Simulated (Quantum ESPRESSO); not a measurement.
# LiTaO3 (R3c) in Quantum ESPRESSO: notebook

One crystal, LiTaO3, is run at these levels: LDA, r2SCAN; tasks: single point, equation of state, band structure.

All numbers are computed with Quantum ESPRESSO 7.5; they aren't measurements. Logs are shortened: lines on timing, memory, paths and dates and some standing lists are left out, and cuts for length are marked.

## Step 1: The structure

It takes space group R3c (No. 161, trigonal). The conventional cell has a = 5.154 Å, b = 5.154 Å, c = 13.783 Å, α = 90.00°, β = 90.00°, γ = 120.00°. Ta (site symmetry 3) is surrounded by 6 O at 1.91 to 2.07 Å. Around O (site symmetry 1) lie 2 Ta at 1.91 to 2.07 Å and 1 Li at 2.04 Å. Around Li (site symmetry 3) lie 6 O at 2.04 to 2.31 Å.

## Step 2: Single point, LDA, 9.94 Å³/atom

pw.in reads:

```
&CONTROL
  calculation = 'scf'
  prefix = 'pwscf'
  outdir = './tmp'
  pseudo_dir = './pseudo'
  tstress = .true.
  disk_io = 'nowf'
/
&SYSTEM
  ibrav = 0
  nat = 10
  ntyp = 3
  ecutwfc = 56
  ecutrho = 448
  nbnd = 45
  occupations = 'smearing'
  smearing = 'fd'
  degauss = 0.00367493
/
&ELECTRONS
  conv_thr = 2d-09
  electron_maxstep = 120
  mixing_beta = 0.5
/
ATOMIC_SPECIES
Ta   180.9479 ta_lda_v1.uspp.F.UPF
O     15.9990 o_lda_v1.2.uspp.F.UPF
Li     6.9400 li_lda_v1.4.uspp.F.UPF
CELL_PARAMETERS angstrom
   2.5243934022    1.4574592103    4.5005451121
  -2.5243934022    1.4574592103    4.5005451121
   0.0000000000   -2.9149184206    4.5005451121
ATOMIC_POSITIONS crystal
Ta     0.4991000000    0.4991000000    0.4991000000
Ta     0.9991000000    0.9991000000    0.9991000000
O      0.1363000000    0.7735700000    0.3807300000
O      0.7735700000    0.3807300000    0.1363000000
O      0.3807300000    0.1363000000    0.7735700000
O      0.8807300000    0.2735700000    0.6363000000
O      0.6363000000    0.8807300000    0.2735700000
O      0.2735700000    0.6363000000    0.8807300000
Li     0.2192000000    0.2192000000    0.2192000000
Li     0.7192000000    0.7192000000    0.7192000000
K_POINTS automatic
6 6 6 0 0 0
```

Potentials or basis: GBRV 1.5 LDA.

Command:

```sh
> OMP_NUM_THREADS=1 mpirun -n 2 pw.x -nk 2 -in pw.in > pw.out
```

pw.out:

```text
This program is part of the open-source Quantum ESPRESSO suite
     for quantum simulation of materials; please cite
[... 13 lines left out ...]
     --------------------
     sticks:   dense  smooth     PW     G-vecs:    dense   smooth      PW
     Sum        3041    1521    451               107253    37961    6053

     Using Slab Decomposition

     bravais-lattice index     =            0
     lattice parameter (alat)  =      10.1328  a.u.
     unit-cell volume          =     670.4500 (a.u.)^3
     number of atoms/cell      =           10
     number of atomic types    =            3
     number of electrons       =        68.00
     number of Kohn-Sham states=           45
     kinetic-energy cutoff     =      56.0000  Ry
     charge density cutoff     =     448.0000  Ry
     scf convergence threshold =      2.0E-09
     mixing beta               =       0.5000
     number of iterations used =            8  plain     mixing
     Exchange-correlation=  SLA  PZ   NOGX NOGC
                           (   1   1   0   0   0   0   0)

     celldm(1)=  10.132819  celldm(2)=   0.000000  celldm(3)=   0.000000
     celldm(4)=   0.000000  celldm(5)=   0.000000  celldm(6)=   0.000000

     crystal axes: (cart. coord. in units of alat)
               a(1) = (   0.470788   0.271810   0.839332 )
               a(2) = (  -0.470788   0.271810   0.839332 )
               a(3) = (   0.000000  -0.543619   0.839332 )

     reciprocal axes: (cart. coord. in units 2 pi/alat)
               b(1) = (  1.062049  0.613174  0.397141 )
               b(2) = ( -1.062049  0.613174  0.397141 )
               b(3) = ( -0.000000 -1.226348  0.397141 )

     PseudoPot. # 1 for Ta read from file:
     ta_lda_v1.uspp.F.UPF
     Pseudo is Ultrasoft + core correction, Zval = 13.0
     Generated by new atomic code, or converted to UPF format
     Using radial grid of  921 points,  7 beta functions with:
                l(1) =   0
                l(2) =   0
                l(3) =   1
                l(4) =   1
                l(5) =   2
                l(6) =   2
                l(7) =   3
     Q(r) pseudized with  6 coefficients,  rinner =    1.300   1.300   1.300
                                                       1.300   1.300   1.300
                                                       1.300

     PseudoPot. # 2 for O  read from file:
     o_lda_v1.2.uspp.F.UPF
     Pseudo is Ultrasoft + core correction, Zval =  6.0
     Generated by new atomic code, or converted to UPF format
     Using radial grid of  737 points,  5 beta functions with:
                l(1) =   0
                l(2) =   0
                l(3) =   1
                l(4) =   1
                l(5) =   2
     Q(r) pseudized with  8 coefficients,  rinner =    0.900   0.900   0.900
                                                       0.900   0.900

     PseudoPot. # 3 for Li read from file:
     li_lda_v1.4.uspp.F.UPF
     Pseudo is Ultrasoft, Zval =  3.0
     Generated by new atomic code, or converted to UPF format
     Using radial grid of  751 points,  5 beta functions with:
                l(1) =   0
                l(2) =   0
                l(3) =   0
                l(4) =   1
                l(5) =   1
     Q(r) pseudized with 10 coefficients,  rinner =    1.150   1.150   1.150

     atomic species   valence    mass     pseudopotential
     Ta               13.00   180.94790     Ta( 1.00)
     O                 6.00    15.99900     O ( 1.00)
     Li                3.00     6.94000     Li( 1.00)

      6 Sym. Ops. (no inversion) found ( 3 have fractional translation)

   Cartesian axes

     site n.     atom                  positions (alat units)
         1        Ta     tau(   1) = (   0.0000000   0.0000000   1.2567315  )
         2        Ta     tau(   2) = (   0.0000000   0.0000000   2.5157293  )
         3        O      tau(   3) = (  -0.3000192   0.0403393   1.0832417  )
         4        O      tau(   4) = (   0.1849445   0.2396546   1.0832417  )
         5        O      tau(   5) = (   0.1150748  -0.2799939   1.0832417  )
         6        O      tau(   6) = (   0.2858438  -0.0321551   1.5029076  )
         7        O      tau(   7) = (  -0.1150748   0.2636255   1.5029076  )
         8        O      tau(   8) = (  -0.1707690  -0.2314704   1.5029076  )
         9        Li     tau(   9) = (  -0.0000000   0.0000000   0.5519446  )
        10        Li     tau(  10) = (   0.0000000   0.0000000   1.8109423  )

     number of k points=    32  Fermi-Dirac smearing, width (Ry)=  0.0037
                       cart. coord. in units 2pi/alat
        k(    1) = (   0.0000000   0.0000000   0.0000000), wk =   0.0092593
        k(    2) = (  -0.0000000  -0.2043914   0.0661902), wk =   0.0555556
        k(    3) = (  -0.0000000  -0.4087827   0.1323804), wk =   0.0555556
        k(    4) = (   0.0000000   0.6131741  -0.1985707), wk =   0.0277778
        k(    5) = (  -0.1770081  -0.1021957   0.1323804), wk =   0.0555556
        k(    6) = (  -0.1770081  -0.3065870   0.1985707), wk =   0.1111111
[... 24 lines left out ...]
        k(   31) = (   0.8850405   0.3065870  -0.1985707), wk =   0.0555556
        k(   32) = (   0.0000000   0.0000000  -0.5957120), wk =   0.0092593

     Dense  grid:   107253 G-vectors     FFT dimensions: (  72,  72,  72)

     Smooth grid:    37961 G-vectors     FFT dimensions: (  50,  50,  50)

     Initial potential from superposition of free atoms

     starting charge      67.0967, renormalised to      68.0000

     negative rho (up, down):  1.878E-01 0.000E+00
     Starting wfcs are   60 randomized atomic wfcs

     Self-consistent Calculation

     iteration #  1     ecut=    56.00 Ry     beta= 0.50
     Davidson diagonalization with overlap
     ethr =  1.00E-02,  avg # of iterations =  2.1

     negative rho (up, down):  1.906E-01 0.000E+00

     total energy              =    -506.30450898 Ry
     estimated scf accuracy    <       2.78696271 Ry

     iteration #  2     ecut=    56.00 Ry     beta= 0.50
     Davidson diagonalization with overlap
     ethr =  4.10E-03,  avg # of iterations =  3.0

     negative rho (up, down):  1.925E-01 0.000E+00

     total energy              =    -507.08801936 Ry
     estimated scf accuracy    <       1.19503262 Ry
[... 55 lines left out ...]
     iteration #  9     ecut=    56.00 Ry     beta= 0.50
     Davidson diagonalization with overlap
     ethr =  7.63E-11,  avg # of iterations =  3.1

     negative rho (up, down):  1.956E-01 0.000E+00

     total energy              =    -507.31996088 Ry
     estimated scf accuracy    <          7.1E-09 Ry

     iteration # 10     ecut=    56.00 Ry     beta= 0.50
     Davidson diagonalization with overlap
     ethr =  1.04E-11,  avg # of iterations =  2.3

     negative rho (up, down):  1.956E-01 0.000E+00

     End of self-consistent calculation

          k = 0.0000 0.0000 0.0000 (  4737 PWs)   bands (ev):

   -58.3612 -58.3552 -33.2872 -33.2827 -25.1919 -25.1919 -25.1507 -25.0433
   -25.0433 -24.9749  -9.2633  -8.2672  -8.2672  -7.0310  -6.8440  -6.8440
     3.0782   3.1130   3.1130   3.4086   3.4086   3.8229   5.7295   5.7295
     5.9001   6.6776   7.2915   7.3816   7.3816   7.5789   7.5789   7.7208
     8.0696   8.0696  12.1419  12.1419  12.5250  14.4617  14.4617  15.0159
    15.4055  17.9246  17.9246  18.5242  20.2166

          k =-0.0000-0.2044 0.0662 (  4752 PWs)   bands (ev):

   -58.3608 -58.3556 -33.2870 -33.2830 -25.1834 -25.1824 -25.1389 -25.0544
   -25.0537 -24.9868  -9.1253  -8.1919  -8.1887  -7.1425  -7.0051  -6.9599
     3.0799   3.2200   3.3884   3.5129   3.6627   4.0394   5.4261   5.6015
     5.6412   6.6272   7.0574   7.1432   7.3242   7.5191   7.7017   7.7641
     7.9195   8.0083  12.2843  12.3153  12.6973  14.4569  14.5444  14.7725
    15.7835  17.7153  17.9247  18.7957  19.9950
[... 93 lines left out ...]
   -58.3592 -58.3572 -33.2860 -33.2843 -25.2029 -25.2003 -25.1786 -25.0355
   -25.0008 -24.9864  -8.7963  -8.3474  -8.1579  -7.1976  -7.0683  -7.0384
     2.9077   3.0035   3.1000   3.2148   4.9930   5.2635   5.5447   5.7807
     5.9627   6.0637   6.5872   6.6069   6.9015   7.0690   7.3252   7.4712
     7.6738   7.8071  12.2205  12.9172  13.6145  13.6668  14.5052  14.9063
    17.0676  17.8111  18.1744  18.8554  18.9555

          k = 0.0000 0.0000 0.1986 (  4718 PWs)   bands (ev):

   -58.3608 -58.3556 -33.2870 -33.2830 -25.1822 -25.1822 -25.1396 -25.0536
   -25.0536 -24.9874  -9.1366  -8.1837  -8.1837  -7.2126  -6.9548  -6.9548
     3.2296   3.2296   3.2804   3.6531   3.6531   3.9789   5.5297   5.5297
     5.5738   6.7897   6.9829   6.9829   7.2565   7.5187   7.5237   7.5237
     8.0972   8.0972  12.4777  12.4777  12.6852  14.5359  14.5359  14.7940
    15.7500  17.9125  17.9125  18.2772  20.1147

          k = 0.0000-0.2044 0.2648 (  4742 PWs)   bands (ev):

   -58.3602 -58.3562 -33.2866 -33.2835 -25.1900 -25.1534 -25.1155 -25.0837
   -25.0636 -24.9962  -8.9523  -8.1114  -7.9919  -7.4951  -7.2089  -6.9690
     3.1138   3.4130   3.5488   3.8884   4.1433   4.4123   4.9743   5.1391
     5.6479   6.2470   6.6731   7.0109   7.0582   7.4495   7.5766   7.6234
     7.9403   8.0339  12.5735  12.7138  13.1909  14.3042  14.3466  14.7708
    16.2104  17.7950  18.0595  18.4635  19.9396

          k = 0.0000 0.8176-0.0662 (  4733 PWs)   bands (ev):

   -58.3590 -58.3573 -33.2858 -33.2844 -25.1828 -25.1233 -25.1154 -25.0994
   -25.0739 -25.0128  -8.6042  -7.9872  -7.8775  -7.6645  -7.5387  -7.1557
     3.1600   3.6211   3.9915   4.2422   4.4033   4.6902   4.7905   5.1742
     5.2660   5.5196   6.2408   6.7992   7.2275   7.2958   7.6208   7.6974
     7.8090   7.8730  12.8143  12.9422  13.7712  13.7988  14.2446  14.3653
    16.9582  17.7473  18.2721  18.9352  19.5462

          k = 0.0000 0.6132-0.0000 (  4735 PWs)   bands (ev):
[... 55 lines left out ...]
   -58.3590 -58.3573 -33.2859 -33.2844 -25.1914 -25.1881 -25.1669 -25.0467
   -25.0131 -24.9988  -8.7185  -8.3039  -8.0862  -7.2732  -7.1949  -7.1158
     3.1245   3.1604   3.2821   3.5063   4.7117   4.8778   5.3528   5.5844
     6.0767   6.1750   6.5404   6.5541   6.9762   7.1283   7.2476   7.3342
     7.5864   7.8882  12.5013  13.1152  13.6974  13.7497  14.4166  14.8125
    17.1009  17.6914  18.1777  18.7092  18.7694

          k = 0.7080 0.2044-0.2648 (  4747 PWs)   bands (ev):

   -58.3587 -58.3577 -33.2856 -33.2847 -25.1990 -25.1961 -25.1449 -25.0655
   -25.0017 -24.9990  -8.6199  -8.4118  -7.9884  -7.4269  -7.1561  -7.0853
     2.9368   3.0056   3.3963   3.9202   4.3506   5.2064   5.3817   5.5339
     6.0048   6.1920   6.4516   6.5145   6.9104   7.0753   7.3597   7.4680
     7.5650   7.8829  12.5125  12.9421  13.6453  13.7629  14.4321  14.7157
    17.3205  17.6905  18.0436  18.5801  19.1662

          k = 0.7080-0.0000-0.1986 (  4742 PWs)   bands (ev):

   -58.3582 -58.3582 -33.2852 -33.2852 -25.1858 -25.1858 -25.1053 -25.1053
   -25.0130 -25.0130  -8.4313  -8.4313  -7.7423  -7.7423  -7.2040  -7.2040
     3.1159   3.1159   3.8634   3.8634   4.6398   4.6398   5.1307   5.1307
     5.8734   5.8734   6.7147   6.7147   7.0455   7.0455   7.4612   7.4612
     7.8290   7.8290  12.6925  12.6925  13.7359  13.7359  14.4264  14.4264
    17.3822  17.3823  18.5457  18.5458  19.4857

          k = 0.5310 0.3066-0.1986 (  4745 PWs)   bands (ev):

   -58.3590 -58.3573 -33.2859 -33.2844 -25.1916 -25.1884 -25.1674 -25.0468
   -25.0130 -24.9986  -8.7076  -8.2957  -8.0929  -7.2765  -7.1860  -7.1213
     3.0799   3.1379   3.2878   3.4194   4.7130   5.0043   5.2827   5.4772
     5.9820   6.2017   6.6826   6.8892   7.0019   7.1075   7.2420   7.2822
     7.5842   7.9188  12.4660  12.8526  13.5941  13.8001  14.3594  14.7770
    17.1624  17.6047  18.3031  18.8768  19.1375

          k = 0.0000 0.0000 0.3971 (  4766 PWs)   bands (ev):
[... 37 lines left out ...]
   -58.3582 -58.3582 -33.2851 -33.2851 -25.1852 -25.1852 -25.1045 -25.1045
   -25.0135 -25.0135  -8.4535  -8.4535  -7.7296  -7.7296  -7.2066  -7.2066
     3.1969   3.1969   3.8762   3.8762   4.7202   4.7202   5.1259   5.1259
     5.9222   5.9222   6.5063   6.5063   6.9437   6.9437   7.3837   7.3837
     7.7825   7.7825  13.0602  13.0602  13.7993  13.7993  14.4499  14.4499
    17.4529  17.4529  18.3903  18.3903  19.1714

          k = 0.0000 0.0000-0.5957 (  4736 PWs)   bands (ev):

   -58.3582 -58.3582 -33.2851 -33.2851 -25.1188 -25.1188 -25.1188 -25.1188
   -25.0656 -25.0656  -8.2529  -8.2529  -7.6090  -7.6090  -7.6090  -7.6090
     4.2251   4.2251   4.2251   4.2251   4.3048   4.3048   5.1811   5.1811
     5.1811   5.1811   5.4060   5.4060   7.3754   7.3754   7.7645   7.7645
     7.7645   7.7645  13.6365  13.6365  13.9912  13.9912  13.9912  13.9912
    17.3645  17.3645  18.7686  18.7686  18.7686

     the Fermi energy is    10.7694 ev

!    total energy              =    -507.31996088 Ry
     estimated scf accuracy    <          1.2E-10 Ry
     smearing contrib. (-TS)   =      -0.00000000 Ry
     internal energy E=F+TS    =    -507.31996088 Ry

     The total energy is F=E-TS. E is the sum of the following terms:
     one-electron contribution =    -138.02156466 Ry
     hartree contribution      =     101.48639567 Ry
     xc contribution           =    -134.31702052 Ry
     ewald contribution        =    -336.46777137 Ry

     convergence has been achieved in  10 iterations

     Computing stress (Cartesian axis) and pressure

     negative rho (up, down):  1.956E-01 0.000E+00
          total   stress  (Ry/bohr**3)                   (kbar)     P=      109.22
   0.00077021  -0.00000000   0.00000000          113.30       -0.00        0.00
   0.00000000   0.00077021  -0.00000000            0.00      113.30       -0.00
  -0.00000000  -0.00000000   0.00068706           -0.00       -0.00      101.07

=------------------------------------------------------------------------------=
   JOB DONE.
=------------------------------------------------------------------------------=
```

It took 1.8 min on 2 MPI ranks of Intel Xeon Platinum 8488C (Sapphire Rapids), shared host; peak memory 0.96 GiB.

Results:

* Free energy: -6902.4397 eV
* Pressure: 10.9 GPa
* Band gap on the k mesh: 4.04 eV, indirect (least direct gap 4.07 eV)

Caveat: spin-orbit coupling is left out, which moves the levels of the heavy elements.

## Step 3: Single point, LDA, 10.15 Å³/atom

pw.in: that of step 2 with these lines changed.

```diff
@@ -29,5 +29,5 @@
 CELL_PARAMETERS angstrom
-   2.5243934022    1.4574592103    4.5005451121
-  -2.5243934022    1.4574592103    4.5005451121
-   0.0000000000   -2.9149184206    4.5005451121
+   2.5421714062    1.4677233457    4.5322401360
+  -2.5421714062    1.4677233457    4.5322401360
+   0.0000000000   -2.9354466914    4.5322401360
 ATOMIC_POSITIONS crystal
```

Potentials or basis: GBRV 1.5 LDA.

Command:

```sh
> OMP_NUM_THREADS=1 mpirun -n 2 pw.x -nk 2 -in pw.in > pw.out
```

Wall time 1.9 min (2 MPI ranks of Intel Xeon Platinum 8488C (Sapphire Rapids), shared host); peak memory 0.98 GiB.

The run converged. Its results:

```yaml
Free_energy: -6902.5470 eV
Pressure: 5.0 GPa
Band_gap_on_the_k_mesh: 3.96 eV, indirect (least direct gap 3.98 eV)
```

Caveat: spin-orbit coupling is left out, which moves the levels of the heavy elements.

## Step 4: Single point, LDA, 10.36 Å³/atom

pw.in: that of step 3 with these lines changed.

```diff
@@ -29,5 +29,5 @@
 CELL_PARAMETERS angstrom
-   2.5421714062    1.4677233457    4.5322401360
-  -2.5421714062    1.4677233457    4.5322401360
-   0.0000000000   -2.9354466914    4.5322401360
+   2.5597041769    1.4778458956    4.5634979523
+  -2.5597041769    1.4778458956    4.5634979523
+   0.0000000000   -2.9556917911    4.5634979523
 ATOMIC_POSITIONS crystal
```

Command:

```sh
> OMP_NUM_THREADS=1 mpirun -n 2 pw.x -nk 2 -in pw.in > pw.out
```

Wall time 2.1 min (2 MPI ranks of Intel Xeon Platinum 8488C (Sapphire Rapids), shared host); peak memory 1 GiB.

Results (log left out):

```
Free energy            : -6902.5800 eV
Pressure               : -0.3 GPa
Band gap on the k mesh : 3.87 eV, indirect (least direct gap 3.89 eV)
```

Caveat: spin-orbit coupling is left out, which moves the levels of the heavy elements.

## Step 5: Single point, LDA, 10.57 Å³/atom

pw.in: that of step 4 with these lines changed.

```diff
@@ -29,5 +29,5 @@
 CELL_PARAMETERS angstrom
-   2.5597041769    1.4778458956    4.5634979523
-  -2.5597041769    1.4778458956    4.5634979523
-   0.0000000000   -2.9556917911    4.5634979523
+   2.5770000000    1.4878316437    4.5943333333
+  -2.5770000000    1.4878316437    4.5943333333
+   0.0000000000   -2.9756632874    4.5943333333
 ATOMIC_POSITIONS crystal
```

Command:

```sh
> OMP_NUM_THREADS=1 mpirun -n 2 pw.x -nk 2 -in pw.in > pw.out
```

It took 2.1 min on 2 MPI ranks of Intel Xeon Platinum 8488C (Sapphire Rapids), shared host; peak memory 1 GiB.

Results (log left out):

| Property | Result |
| --- | --- |
| Free energy | -6902.5463 eV |
| Pressure | -5.1 GPa |
| Band gap on the k mesh | 3.78 eV, indirect (least direct gap 3.80 eV) |

Caveat: spin-orbit coupling is left out, which moves the levels of the heavy elements.

## Step 6: Single point, LDA, 10.78 Å³/atom

pw.in: that of step 5 with these lines changed.

```diff
@@ -29,5 +29,5 @@
 CELL_PARAMETERS angstrom
-   2.5770000000    1.4878316437    4.5943333333
-  -2.5770000000    1.4878316437    4.5943333333
-   0.0000000000   -2.9756632874    4.5943333333
+   2.5940667225    1.4976851206    4.6247602686
+  -2.5940667225    1.4976851206    4.6247602686
+   0.0000000000   -2.9953702411    4.6247602686
 ATOMIC_POSITIONS crystal
```

Potentials or basis: GBRV 1.5 LDA.

Command:

```sh
> OMP_NUM_THREADS=1 mpirun -n 2 pw.x -nk 2 -in pw.in > pw.out
```

Run time: 2.1 min. Hardware: 2 MPI ranks of Intel Xeon Platinum 8488C (Sapphire Rapids), shared host; peak memory 1 GiB.

The run converged. Its results:

* Free energy: -6902.4531 eV
* Pressure: -9.4 GPa
* Band gap on the k mesh: 3.70 eV, indirect (least direct gap 3.72 eV)

Caveat: spin-orbit coupling is left out, which moves the levels of the heavy elements.

## Step 7: Single point, LDA, 10.99 Å³/atom

pw.in: that of step 6 with these lines changed.

```diff
@@ -29,5 +29,5 @@
 CELL_PARAMETERS angstrom
-   2.5940667225    1.4976851206    4.6247602686
-  -2.5940667225    1.4976851206    4.6247602686
-   0.0000000000   -2.9953702411    4.6247602686
+   2.6109117836    1.5074106211    4.6547920209
+  -2.6109117836    1.5074106211    4.6547920209
+   0.0000000000   -3.0148212422    4.6547920209
 ATOMIC_POSITIONS crystal
```

Command:

```sh
> OMP_NUM_THREADS=1 mpirun -n 2 pw.x -nk 2 -in pw.in > pw.out
```

Run time: 2.2 min. Hardware: 2 MPI ranks of Intel Xeon Platinum 8488C (Sapphire Rapids), shared host; peak memory 1.1 GiB.

Results (log left out):

- Free energy: -6902.3064 eV
- Pressure: -13.2 GPa
- Band gap on the k mesh: 3.62 eV, indirect (least direct gap 3.63 eV)

Caveat: spin-orbit coupling is left out, which moves the levels of the heavy elements.

## Step 8: Single point, LDA, 11.20 Å³/atom

pw.in: that of step 7 with these lines changed.

```diff
@@ -29,5 +29,5 @@
 CELL_PARAMETERS angstrom
-   2.6109117836    1.5074106211    4.6547920209
-  -2.6109117836    1.5074106211    4.6547920209
-   0.0000000000   -3.0148212422    4.6547920209
+   2.6275422434    1.5170122215    4.6844411771
+  -2.6275422434    1.5170122215    4.6844411771
+   0.0000000000   -3.0340244430    4.6844411771
 ATOMIC_POSITIONS crystal
```

Command:

```sh
> OMP_NUM_THREADS=1 mpirun -n 2 pw.x -nk 2 -in pw.in > pw.out
```

Run time: 2.6 min. Hardware: 2 MPI ranks of Intel Xeon Platinum 8488C (Sapphire Rapids), shared host; peak memory 1.1 GiB.

Results (log left out):

```yaml
Free_energy: -6902.1116 eV
Pressure: -16.6 GPa
Band_gap_on_the_k_mesh: 3.54 eV, indirect (least direct gap 3.55 eV)
```

Caveat: spin-orbit coupling is left out, which moves the levels of the heavy elements.

(Continued in part 2 of 2.)
